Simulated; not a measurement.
The system is YSb.

```
Sb Y
1.0
     0.00000    3.09500    3.09500
     3.09500    0.00000    3.09500
     3.09500    3.09500    0.00000
Sb Y
1 1
Direct
  0.00000 0.00000 0.00000
  0.50000 0.50000 0.50000
```

```yaml
Program: an electronic-structure code
Task: relaxation of cell and atoms
Functional: LDA
Potentials_or_basis: built-in PAW
Cutoff: "420 eV (not typed: the program's choice for these potentials)"
k_mesh: 8 × 8 × 8
Occupations: fermi-dirac, width 0.05 eV
Spin: no spin polarisation
```

At the start: volume 29.65 Å³/atom.

**Question.** Where does the relaxation end?

**Answer.** It ends after 5 steps and the volume is 27.84 Å³/atom (-6.1 %); space group Fm-3m (No. 225, to 0.05 Å).

Step by step:
| step | energy change (eV) | largest force (eV/Å) | volume (Å³) |
| --- | --- | --- | --- |
| 1 | 0.0000 | 0.0000 | 59.29 |
| 2 | -0.0153 | 0.0000 | 52.94 |
| 3 | -0.0464 | 0.0000 | 55.93 |
| 4 | -0.0467 | 0.0000 | 55.68 |
| 5 | -0.0463 | 0.0000 | 55.68 |

Final structure:
```cif
data_structure
_symmetry_space_group_name_H-M 'P 1'
_symmetry_Int_Tables_number 1
_cell_length_a 4.2863
_cell_length_b 4.2863
_cell_length_c 4.2863
_cell_angle_alpha 60.000
_cell_angle_beta 60.000
_cell_angle_gamma 60.000
_cell_volume 55.68
loop_
_atom_site_label
_atom_site_type_symbol
_atom_site_fract_x
_atom_site_fract_y
_atom_site_fract_z
_atom_site_occupancy
Sb1 Sb 0.00000 0.00000 0.00000 1
Y1 Y 0.50000 0.50000 0.50000 1
```

Caveat: the plane-wave basis is chosen anew once the cell has moved, so the energies of steps on either side of that aren't comparable; the PAW data sets come from PBE, with cores solved anew for the run's functional, which leaves a small shift of forces and pressure.

The LDA cell relaxation behind this (2 atoms in its input) needed 5.7 s of wall time on 2 threads of Arm Neoverse V1, with a peak memory of 0.34 GiB. The command was `dft run input.yaml --threads 2 --pin off --max-ram 5632MiB --backend cpu --events-out ev --progress --plain --runs-dir out`. The host was shared, so the time is rough. The program was a development build.
